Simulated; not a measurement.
## LaSe: computed DOS

```cif
data_structure
_symmetry_space_group_name_H-M 'P 1'
_symmetry_Int_Tables_number 1
_cell_length_a 4.3154
_cell_length_b 4.3154
_cell_length_c 4.3154
_cell_angle_alpha 60.000
_cell_angle_beta 60.000
_cell_angle_gamma 60.000
_cell_volume 56.83
loop_
_atom_site_label
_atom_site_type_symbol
_atom_site_fract_x
_atom_site_fract_y
_atom_site_fract_z
_atom_site_occupancy
La1 La 0.00000 0.00000 0.00000 1
Se1 Se 0.50000 0.50000 0.50000 1
```

The runs use the primitive cell with vectors (0.000, 3.051, 3.051), (3.051, 0.000, 3.051), (3.051, 3.051, 0.000) Å, to which the k mesh refers.

Structure from Materials Project entry mp-1161 (possibly hypothetical), not relaxed further.

Spin–orbit coupling is left out, though it moves levels of the heavy atoms by tenths of an eV or more.

The calculation used an electronic-structure code, DFT, r2SCAN, all-electron LAPW, scalar-relativistic.

Settings: a Γ-centred 12×12×12 k mesh, Fermi–Dirac smearing of 0.08 eV, basis error target 0.5 meV/atom, no spin polarisation.

States per eV and cell, averaged over 0.4 eV, from -5.8 to 0.4 eV, with energies (bin centres) from the Fermi level; empty bins are left out. The partial columns, the largest 3 alone, are projections on Löwdin-orthogonalised atomic shells (those that the program's projection atoms carry: the occupied ones and, for some elements, an empty d or f shell; other empty shells have no column), summed over atoms of an element. Weights on diffuse s and p shells depend on that basis and aren't pure angular character.

```
E (eV)  total  Se 4p  La 5d  La 4f
  -5.7   0.73   0.46   0.16   0.00
  -5.3   2.12   1.41   0.39   0.02
  -4.9   2.27   1.58   0.49   0.02
  -4.5   4.14   3.03   0.90   0.05
  -4.1   4.07   3.14   0.67   0.08
  -3.7   1.62   1.32   0.17   0.08
  -3.3   0.03   0.03   0.00   0.00
  -1.7   0.07   0.00   0.06   0.00
  -1.3   0.30   0.01   0.27   0.01
  -0.9   0.51   0.03   0.43   0.04
  -0.5   0.74   0.04   0.58   0.08
  -0.1   1.19   0.06   0.86   0.20
   0.3   1.42   0.07   0.89   0.37
```

(1) Which of the resolved shells contributes most within 0.3 eV of the Fermi level?

Results:

(1) La 5d, with 69 % of all states there; La 4f follows with 20 %.

Cost: the run behind this (2 atoms in its input) took 37 s of wall time on one thread (processor not recorded). The program was a development build.
